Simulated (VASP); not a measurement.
Runs of VASP 6.6.1 on SiB6. It takes space group Pm-3m (No. 221, cubic). Conventional cell: a = 4.130 Å, b = 4.130 Å, c = 4.130 Å, α = 90.00°, β = 90.00°, γ = 90.00°. Around Si (site symmetry m-3m) lie 24 B at 3.05 Å. Around B (site symmetry 4mm) lie 5 B at 1.69 to 1.73 Å. 

```tsv
task	level	cell	cutoff (eV)	smearing	gap on the mesh (eV)	pressure (GPa)	largest force (eV/Å)
atomic charges	r2SCAN	as given	520	gaussian 0.01 eV	0.55	3.8	2.70
single point	PBEsol	as given	520	gaussian 0.05 eV	0.49	(b)	(a)
density of states	RPBE+D3(BJ)	atoms moved at random, drawn with an rms of 0.05 Å	520	fermi-dirac 0.02 eV	0.23	-9.1	3.56
band structure	PBEsol+D3(BJ)	as given	500	gaussian 0.05 eV	0.49	-0.7	2.68
```

Alike in all rows: potentials or basis VASP PAW PBE potentials, release 64 (Si, B); no spin polarisation; k mesh 7 × 7 × 7.

**Question.** Estimate the missing entries.

**Answer.** (a) 2.69; (b) 2.0.

Caveats: the PAW data sets were made with another functional, which shifts forces and pressure a little; an odd mesh through Γ misses points on the zone boundary, where band edges often lie (some runs).

Runs at the PBE level aren't shown here.

Run times: 4 timed runs behind this (inputs of 7 atoms) needed 20 s to 2.2 min of wall time each, on one MPI rank of Intel Xeon Platinum 8488C (Sapphire Rapids). For example: PBEsol single point, 20 s; PBEsol+D3(BJ) band structure, 72 s. Each time covers all that its run computed. The hosts were shared with other jobs, which can slow a run.
